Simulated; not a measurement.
Density of states of ZnCdTe2 (R3m, a = 4.470 Å, b = 4.470 Å, c = 22.077 Å, α = 90.00°, β = 90.00°, γ = 120.00°), in states per eV and primitive cell, averaged over bins of 0.5 eV. The calculation used DFT r2SCAN, scalar-relativistic, plane waves, PAW.

Cutoff 500 eV; k points 9×9×9 on the computed 4-atom cell (Γ-centred); Gaussian smearing, width 0.02 eV; no spin polarisation.

The cell is relaxed at this level. The states (both spins) are summed by tetrahedra on a 14×14×14 mesh at the self-consistent density. Energies are bin centres; the table starts no lower than −8 eV and ends at 6 eV, or lower where the solved bands end.

The gap is 1.22 eV at this level, with the zero inside it.

```tsv
E − E_F (eV)	total	Te 5p	Zn 3d	Cd 5s	Zn 4s
-7.40	20.00	0.35	19.31	0.04	0.04
-6.90	0.00	0.00	0.00	0.00	0.00
-6.40	0.00	0.00	0.00	0.00	0.00
-5.90	0.00	0.00	0.00	0.00	0.00
-5.40	2.42	1.45	0.03	0.13	0.70
-4.90	2.52	1.54	0.04	0.54	0.25
-4.40	1.34	0.82	0.03	0.26	0.09
-3.90	0.72	0.45	0.02	0.10	0.05
-3.40	2.09	1.79	0.04	0.06	0.05
-2.90	3.29	2.92	0.05	0.06	0.05
-2.40	3.98	3.58	0.06	0.05	0.03
-1.90	3.88	3.50	0.06	0.03	0.02
-1.40	2.72	2.48	0.04	0.01	0.01
-0.90	1.04	0.95	0.01	0.00	0.00
-0.40	0.00	0.00	0.00	0.00	0.00
0.10	0.00	0.00	0.00	0.00	0.00
0.60	0.00	0.00	0.00	0.00	0.00
1.10	0.06	0.01	0.00	0.01	0.03
1.60	0.54	0.13	0.00	0.08	0.19
2.10	1.87	0.50	0.00	0.27	0.49
2.60	3.36	0.85	0.00	0.66	0.52
3.10	2.71	0.63	0.00	0.57	0.29
3.60	1.84	0.27	0.00	0.19	0.15
4.10	1.85	0.14	0.00	0.07	0.08
4.60	3.97	0.23	0.00	0.10	0.10
5.10	3.22	0.14	0.00	0.04	0.04
5.60	3.42	0.13	0.00	0.04	0.05
```

The columns after the total are the main Löwdin projections on the occupied valence shells of the potentials; 2 others are left out. The rest of the total lies in those, in shells that are empty in the free atom, which aren't projected, and between the atoms.

Spin-orbit coupling is left out, which matters for the bands of heavy elements.

Whether ZnCdTe2 exists in this form wasn't checked.

Cost: 1 run of about 7 core-minutes, on Arm Neoverse V1 (shared hosts).